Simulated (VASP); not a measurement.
# ZrSiO4 (Zircon) (I4_1/amd) in VASP: notebook

Aim: see how the results for ZrSiO4 (Zircon) move with the level of theory and the settings. Levels: vdW-DF, PBEsol+D3(BJ), LDA. Tasks: single point, electron localisation function, relaxation of cell and atoms.

Everything below comes from runs of VASP 6.6.1. Logs are shortened: lines on timing, memory, paths and dates and some standing lists are left out, and cuts for length are marked.

## 1. Starting point

It takes space group I4_1/amd (No. 141, tetragonal). The conventional cell has a = 6.607 Å, b = 6.607 Å, c = 5.982 Å, α = 90.00°, β = 90.00°, γ = 90.00°. O (site symmetry m) has 1 Si at 1.62 Å as nearest neighbours. Zr (site symmetry -4m2) has 8 O at 2.13 to 2.27 Å as nearest neighbours. Si (site symmetry -4m2) has 4 O at 1.62 Å as nearest neighbours.

## 2. Single point, vdW-DF

Contents of run.py:

```python
from ase.calculators.vasp import Vasp
from ase.dft.bandgap import bandgap
from ase.spacegroup import crystal

atoms = crystal(
    ['Zr', 'Si', 'O'],
    basis=[[0.0, 0.0, 0.0], [0.0, 0.0, 0.5], [0.3161, 0.5, 0.1797]],
    spacegroup=141,
    setting=1,
    cellpar=[6.607, 6.607, 5.982, 90.0, 90.0, 90.0],
    primitive_cell=True,
)
calc = Vasp(
    directory='calc',
    xc='vdw-df',
    pp='PBE',
    setups='materialsproject',
    prec='Accurate',
    encut=520,
    ediff=1e-06,
    ismear=0,
    sigma=0.05,
    lreal=False,
    lasph=True,
    nelm=100,
    algo='Normal',
    isif=2,
    lwave=False,
    lcharg=False,
    kpts=[6, 6, 6],
    gamma=True,
)
atoms.calc = calc

print('energy (eV):', atoms.get_potential_energy())
print('free energy (eV):', atoms.get_potential_energy(force_consistent=True))
print('forces (eV/A):')
print(atoms.get_forces())
print('stress (eV/A^3, Voigt):', atoms.get_stress())
print('Fermi level (eV):', calc.get_fermi_level())
gap, top, bottom = bandgap(calc)
print('band gap (eV):', gap, 'from (spin, k, band)', top, 'to', bottom)
```

Potentials or basis: VASP PAW PBE potentials, release 64 (O, Zr_sv, Si).

On the command line:

```sh
$ python run.py
```

Standard output:

```text
<dir> UserWarning: vdW has been enabled, however no location for the vdw_kernel.bindat file has been specified. Set ASE_VASP_VDW environment variable to copy the vdW kernel.
  warnings.warn(
energy (eV): -79.96668634
free energy (eV): -79.96668634
forces (eV/A):
[[ 0.         -0.3073529   0.06773742]
 [ 0.         -0.3073529  -0.06773742]
 [ 0.          0.         -0.        ]
 [ 0.          0.         -0.        ]
 [ 0.          0.         -0.        ]
 [-0.          0.          0.        ]
 [-0.3073529   0.          0.06773742]
 [ 0.3073529   0.          0.06773742]
 [-0.3073529   0.         -0.06773742]
 [ 0.3073529   0.         -0.06773742]
 [ 0.          0.3073529   0.06773742]
 [-0.          0.3073529  -0.06773742]]
stress (eV/A^3, Voigt): [-0.06905534 -0.06905534 -0.08382553  0.         -0.         -0.        ]
Fermi level (eV): 4.97289129
band gap (eV): 4.8183 from (spin, k, band) (0, np.int64(0), np.int64(39)) to (0, np.int64(14), np.int64(40))
```

OUTCAR:

```text
ENCUT = 520.000000
   EDIFF = 1.00e-06
   GGA = RE
   PREC = Accurate
   ISIF = 2
   ISMEAR = 0
   NELM = 100
   LASPH = .TRUE.
   LREAL = .FALSE.

 ion  position               nearest neighbor table
   1  0.246  0.930  0.316-  12 1.62   9 2.13  10 2.27
   2  0.136  0.320  0.816-  11 1.62  10 2.13   9 2.27
   3  0.680  0.496  0.816-  11 1.62  10 2.13   9 2.27
   4  0.680  0.864  0.184-  11 1.62  10 2.13   9 2.27
   5  0.070  0.386  0.316-  12 1.62   9 2.13  10 2.27
   6  0.070  0.754  0.684-  12 1.62   9 2.13  10 2.27
   7  0.614  0.930  0.684-  12 1.62   9 2.13  10 2.27
   8  0.504  0.320  0.184-  11 1.62  10 2.13   9 2.27
   9  0.000  0.000  0.000-   5 2.13   7 2.13   6 2.13   1 2.13   8 2.27   3 2.27   2 2.27   4 2.27
                            11 2.99  11 2.99  10 3.63  10 3.63  10 3.63  10 3.63
  10  0.750  0.250  0.500-   2 2.13   4 2.13   3 2.13   8 2.13   6 2.27   1 2.27   5 2.27   7 2.27
                            12 2.99  12 2.99   9 3.63   9 3.63   9 3.63   9 3.63
  11  0.500  0.500  0.000-   3 1.62   8 1.62   4 1.62   2 1.62   9 2.99   9 2.99
  12  0.250  0.750  0.500-   1 1.62   6 1.62   5 1.62   7 1.62  10 2.99  10 2.99

  LATTYP: Found a body centered tetragonal cell.
 ALAT       =     6.6070000000
 C/A-ratio  =     0.9054033601

  Lattice vectors:

 A1 = (  -3.3035000000,   3.3035000000,   2.9910000000)
 A2 = (   3.3035000000,  -3.3035000000,   2.9910000000)
 A3 = (   3.3035000000,   3.3035000000,  -2.9910000000)

Analysis of symmetry for initial positions (statically):
=====================================================================
 Subroutine PRICEL returns:
 Original cell was already a primitive cell.

 Routine SETGRP: Setting up the symmetry group for a
 body centered tetragonal supercell.

 Subroutine GETGRP returns: Found 16 space group operations
 (whereof  8 operations were pure point group operations)
 out of a pool of 16 trial point group operations.

The static configuration has the point symmetry D_2d.
 The point group associated with its full space group is D_4h.

Analysis of symmetry for dynamics (positions and initial velocities):
=====================================================================
 Subroutine PRICEL returns:
 Original cell was already a primitive cell.

 Routine SETGRP: Setting up the symmetry group for a
 body centered tetragonal supercell.

 Subroutine GETGRP returns: Found 16 space group operations
 (whereof  8 operations were pure point group operations)
 out of a pool of 16 trial point group operations.

The dynamic configuration has the point symmetry D_2d.
 The point group associated with its full space group is D_4h.

 Subroutine INISYM returns: Found 16 space group operations
 (whereof  8 operations are pure point group operations),
 and found     1 'primitive' translations

----------------------------------------------------------------------------------------

                                     Primitive cell

  volume of cell :     130.5645

  direct lattice vectors                    reciprocal lattice vectors
    -3.303500000  3.303500000  2.991000000     0.000000000  0.151354624  0.167168171
     3.303500000 -3.303500000  2.991000000     0.151354624  0.000000000  0.167168171
     3.303500000  3.303500000 -2.991000000     0.151354624  0.151354624  0.000000000

  length of vectors
     5.547279108  5.547279108  5.547279108     0.225507028  0.225507028  0.214047762

  position of ions in fractional coordinates (direct lattice)
     0.245800000  0.929700000  0.316100000
     0.136400000  0.320300000  0.816100000
     0.679700000  0.495800000  0.816100000
     0.679700000  0.863600000  0.183900000
     0.070300000  0.386400000  0.316100000
     0.070300000  0.754200000  0.683900000
     0.613600000  0.929700000  0.683900000
     0.504200000  0.320300000  0.183900000
     0.000000000  0.000000000  0.000000000
     0.750000000  0.250000000  0.500000000
     0.500000000  0.500000000  0.000000000
     0.250000000  0.750000000  0.500000000

  ion indices of the primitive-cell ions
   primitive index   ion index
                 1           1
                 2           2
                 3           3
                 4           4
                 5           5
                 6           6
                 7           7
                 8           8
                 9           9
                10          10
                11          11
                12          12

----------------------------------------------------------------------------------------

 KPOINTS: KPOINTS created by Atomic Simulation Env

Automatic generation of k-mesh.
 Grid dimensions read from file:
 generate k-points for:    6    6    6

 Generating k-lattice:

  Cartesian coordinates                     Fractional coordinates (reciprocal lattice)
     0.000000000  0.025225771  0.027861362     0.166666667  0.000000000 -0.000000000
     0.025225771  0.000000000  0.027861362     0.000000000  0.166666667 -0.000000000
     0.025225771  0.025225771  0.000000000     0.000000000  0.000000000  0.166666667

  Length of vectors
     0.037584505  0.037584505  0.035674627

  Shift w.r.t. Gamma in fractional coordinates (k-lattice)
     0.000000000  0.000000000  0.000000000

 Subroutine IBZKPT returns following result:
 ===========================================

 Found     30 irreducible k-points:

 Following reciprocal coordinates:
            Coordinates               Weight
  0.000000  0.000000  0.000000      1.000000
  0.166667  0.000000  0.000000      8.000000
  0.333333  0.000000  0.000000      8.000000
  0.500000  0.000000  0.000000      4.000000
  0.166667  0.166667  0.000000      8.000000
  0.333333  0.166667 -0.000000     16.000000
[... 16 lines left out ...]
 -0.333333 -0.333333  0.166667      8.000000
 -0.166667 -0.333333  0.166667      8.000000
 [... further k-points ...]
   k-points           NKPTS =     30   k-points in BZ     NKDIM =     30   number of bands    NBANDS=     48
   number of dos      NEDOS =    301   number of ions     NIONS =     12
   total plane-waves  NPLWV =  74088
   dimension x,y,z NGX =    42 NGY =   42 NGZ =   42
   dimension x,y,z NGXF=    84 NGYF=   84 NGZF=   84
   ions per type =               8   2   2
   NGX,Y,Z   is equivalent  to a cutoff of  12.59, 12.59, 12.59 a.u.
   NGXF,Y,Z  is equivalent  to a cutoff of  25.17, 25.17, 25.17 a.u.
 SYSTEM =  unknown system
   PREC   = accura    normal or accurate (medium, high low for compatibility)
   ISTART =      0    job   : 0-new  1-cont  2-samecut
   ICHARG =      2    charge: 1-file 2-atom 10-const
   ISPIN  =      1    spin polarized calculation?
   LNONCOLLINEAR =      F non collinear calculations
   LSORBIT =      F    spin-orbit coupling
   LASPH  =      T    aspherical Exc in radial PAW
   ENCUT  =  520.0 eV  38.22 Ry    6.18 a.u.  10.31 10.31 10.31*2*pi/ulx,y,z
   NELM   =    100;   NELMIN=  2; NELMDL= -5     # of ELM steps
   EDIFF  = 0.1E-05   stopping-criterion for ELM
   LREAL  =      F    real-space projection
   EDIFFG = 0.1E-04   stopping-criterion for IOM
   NSW    =      0    number of steps for IOM
   IBRION =     -1    ionic relax: 0-MD 1-quasi-New 2-CG
   NFREE  =      0    steps in history (QN), initial steepest desc. (CG)
   ISIF   =      2    stress and relaxation
   ISYM   =      2    0-nonsym 1-usesym 2-fastsym
   POTIM  = 0.5000    time-step for ionic-motion
   TEBEG  =    0.0;   TEEND  =   0.0 temperature during run
   PSTRESS=    0.0 pullay stress
   NELECT =      80.0000    total number of electrons
   NUPDOWN=      -1.0000    fix difference up-down
   EMIN   =  10.00;   EMAX   =-10.00  energy-range for DOS
   EFERMI =   0.00;   METHOD = LEGACY
   ISMEAR =     0;   SIGMA  =   0.05  broadening in eV -4-tet -1-fermi 0-gaus
   EFERMI_NEDOS =   21; number of points for ismear=-14 and -15
   IALGO  =     38    algorithm
   IMIX   =      4    mixing-type and parameters
     AMIX     =   0.40;   BMIX     =  1.00
     AMIX_MAG =   1.60;   BMIX_MAG =  1.00
  volume/ion in A,a.u.               =      10.88        73.42
  Fermi-wavevector in a.u.,A,eV,Ry     =   1.390475  2.627617 26.305782  1.933420
  Thomas-Fermi vector in A             =   2.514406
   LORBIT       =      0    0 simple, 1 ext, 2 COOP (PROOUT), +10 PAW based schemes
   GGA     = RE    functional components
   LHFCALC =     F    Hartree Fock is set to
   AEXX    =    0.0000 exact exchange contribution
   IVDW_NL    =     1    kernel type
   BPARAM     = 6.3000
   IVDW    =     0    specifies the selected vdW correction
   LEPSILON=     F    determine dielectric tensor
   LRPA    =     F    only Hartree local field effects (RPA)
 non-spin polarized calculation
 Gauss-broadening in eV      SIGMA  =   0.05
  energy-cutoff  :      520.00
  volume of cell :      130.56
 maximum number of plane-waves:      3555
 NGX is ok and might be reduce to    42
   NGX = 21   NGY = 21   NGZ = 21

 number of electron      80.0000008 magnetization

 Free energy of the ion-electron system (eV)
  ---------------------------------------------------
  ext. energy  EPLUGINS =         0.00000000
  ---------------------------------------------------
  free energy    TOTEN  =       -79.96668634 eV

  energy without entropy =      -79.96668634  energy(sigma->0) =      -79.96668634

 E-fermi :   4.9729     XC(G=0): -10.8449

 val. band max:        4.7405749085   @ k =   0.0000   0.0000   0.0000
 cond. band min:       9.5588667826   @ k =   0.3333   0.1667   0.1667
 fundamental gap:      4.8182918741
 Fermi energy:         4.9728912903

 k-point     1 :       0.0000    0.0000    0.0000
  band No.  band energies     occupation
      1     -43.0053      2.00000
      2     -42.9779      2.00000
      3     -21.2212      2.00000
      4     -21.2212      2.00000
      5     -21.1186      2.00000
      6     -21.0727      2.00000
[... 40 lines left out ...]
     47      11.5193      0.00000
     48      11.5297      0.00000
[... 1171 lines left out ...]
     47      11.9502      0.00000
     48      12.0188      0.00000

 [... further k-points ...]
[... 5 lines left out ...]
  --------------------------------------------------------------------------------------
  -------------------------------------------------------------------------------------
  Total        9.0161698      9.0161698     10.9446310      0.0000000     -0.0000000      0.0000000
  in kB      110.6388455    110.6388455    134.3032981      0.0000000     -0.0000000      0.0000000
  external PRESSURE =     118.5269964 kB  Pullay stress =       0.0000000 kB

 VOLUME and BASIS-vectors are now :
 -----------------------------------------------------------------------------
  energy-cutoff  :      520.00
  volume of cell :      130.56
      direct lattice vectors                 reciprocal lattice vectors
    -3.303500000  3.303500000  2.991000000     0.000000000  0.151354624  0.167168171
     3.303500000 -3.303500000  2.991000000     0.151354624  0.000000000  0.167168171
     3.303500000  3.303500000 -2.991000000     0.151354624  0.151354624  0.000000000

 POSITION                                       TOTAL-FORCE (eV/Angst)
 -----------------------------------------------------------------------------------
      3.30350     -1.21503      2.57047         0.000000     -0.307353      0.067737
      3.30350      2.08847     -1.07497         0.000000     -0.307353     -0.067737
      2.08847      3.30350      1.07497        -0.307353      0.000000      0.067737
      1.21503     -0.00000      4.06597         0.307353      0.000000      0.067737
      2.08847      0.00000      0.42053        -0.307353      0.000000     -0.067737
      4.51853      0.00000      0.42053         0.307353      0.000000     -0.067737
      3.30350      1.21503      2.57047         0.000000      0.307353      0.067737
      0.00000      1.21503      1.91603        -0.000000      0.307353     -0.067737
      0.00000      0.00000      0.00000         0.000000      0.000000     -0.000000
     -0.00000      3.30350      1.49550         0.000000      0.000000     -0.000000
      0.00000      0.00000      2.99100         0.000000      0.000000     -0.000000
      3.30350     -0.00000      1.49550        -0.000000      0.000000      0.000000
 -----------------------------------------------------------------------------------
    total drift:                                0.000000      0.000000     -0.000000

  FREE ENERGIE OF THE ION-ELECTRON SYSTEM (eV)
  ---------------------------------------------------
  free  energy   TOTEN  =       -79.9666863408 eV

  energy  without entropy=      -79.9666863408  energy(sigma->0) =      -79.96668634

Total vdW correction in eV:     14.1148742
```

INCAR:

```text
AGGAC = 0.000000
ENCUT = 520.000000
SIGMA = 0.050000
EDIFF = 1.00e-06
ALGO = Normal
GGA = RE
PREC = Accurate
ISIF = 2
ISMEAR = 0
NELM = 100
LASPH = .TRUE.
LCHARG = .FALSE.
LUSE_VDW = .TRUE.
LWAVE = .FALSE.
LREAL = .FALSE.
```

Run time: 3.2 min. Hardware: 1 thread of Intel Xeon 6975P-C (Granite Rapids), shared host; peak memory 0.72 GiB.

What came out:

```yaml
Free_energy: -79.9667 eV
Pressure: 11.9 GPa
Largest_force: 0.315 eV/Å
Band_gap_on_the_k_mesh: 4.82 eV, indirect (least direct gap 5.02 eV)
```

Forces in eV/Å, atoms in the order of the input:
```
O    0.000 -0.307  0.068
O    0.000 -0.307 -0.068
Zr   0.000  0.000  0.000
Zr   0.000  0.000  0.000
Si   0.000  0.000  0.000
Si   0.000  0.000  0.000
O   -0.307  0.000  0.068
O    0.307  0.000  0.068
O   -0.307  0.000 -0.068
O    0.307  0.000 -0.068
O    0.000  0.307  0.068
O    0.000  0.307 -0.068
```

Caveat: the PAW data sets were made with another functional, which shifts forces and pressure a little. A k mesh can miss the band edges.

## 3. Electron localisation function, PBEsol+D3(BJ)

Contents of INCAR:

```
ALGO = Fast ; EDIFF = 1E-7
ENCUT = 520 ; GGA = PS
ISIF = 2 ; ISMEAR = -5
IVDW = 12 ; LASPH = False
LCHARG = True ; LELF = True
LREAL = False ; LWAVE = False
NELM = 60 ; PREC = Normal
SIGMA = 0.05
```

Contents of KPOINTS:

```
k-points
0
Gamma
  6 6 6
```

Contents of POSCAR:

```
ZrSiO4
5.5473
   -0.595514935194      0.595514935194      0.539181223298
    0.595514935194     -0.595514935194      0.539181223298
    0.595514935194      0.595514935194     -0.539181223298
Zr Si O
2 2 8
Direct
    0.0000000000      0.0000000000      0.0000000000
    0.7500000000      0.2500000000      0.5000000000
    0.5000000000      0.5000000000      0.0000000000
    0.2500000000      0.7500000000      0.5000000000
    0.6797000000      0.4958000000      0.8161000000
    0.2458000000      0.9297000000      0.3161000000
    0.6797000000      0.8636000000      0.1839000000
    0.6136000000      0.9297000000      0.6839000000
    0.0703000000      0.3864000000      0.3161000000
    0.5042000000      0.3203000000      0.1839000000
    0.0703000000      0.7542000000      0.6839000000
    0.1364000000      0.3203000000      0.8161000000
```

Potentials or basis: VASP PAW PBE potentials, release 64 (Zr_sv, Si, O).

On the command line:

```sh
$ cat potpaw_PBE.64/Zr_sv/POTCAR potpaw_PBE.64/Si/POTCAR potpaw_PBE.64/O/POTCAR > POTCAR
$ mpirun -np 1 vasp_std > vasp.out
```

Wall time 96 s (1 thread of Intel Xeon 6975P-C (Granite Rapids), shared host); peak memory 0.3 GiB.

It converged, with:

```
Free energy                : -112.1275 eV
Pressure                   : -1.1 GPa
Largest force              : 0.480 eV/Å
Band gap on the k mesh     : 4.68 eV, indirect (least direct gap 4.93 eV)
Dispersion energy per atom : -0.186 eV
```

Forces on the atoms (eV/Å):
```
Zr   0.000  0.000  0.000
Zr   0.000  0.000  0.000
Si   0.000  0.000  0.000
Si   0.000  0.000  0.000
O   -0.364  0.000  0.314
O    0.000 -0.364  0.314
O    0.364  0.000  0.314
O    0.000  0.364  0.314
O   -0.364  0.000 -0.314
O    0.000  0.364 -0.314
O    0.364  0.000 -0.314
O    0.000 -0.364 -0.314
```

Stress tensor (GPa, compression positive):
```
-1.19  0.00  0.00
 0.00 -1.19  0.00
 0.00  0.00 -1.05
```

Levels at points of the mesh, in eV from the valence-band top:
```csv
k point,band 38,band 39,band 40,band 41,band 42,band 43
"(0.00, 0.00, 0.00)",-0.55,-0.55,0.00,4.93,5.30,5.40
"(0.50, 0.00, 0.00)",-0.85,-0.26,-0.18,4.87,5.10,5.79
"(0.50, 0.50, 0.00)",-0.95,-0.62,-0.62,4.72,4.72,5.73
"(0.50, 0.50, 0.50)",-1.13,-0.77,-0.77,5.46,5.46,5.84
```

Caveat: the PAW data sets were made with another functional, which shifts forces and pressure a little. A k mesh can miss the band edges.

(Part 1 of 2 ends here.)
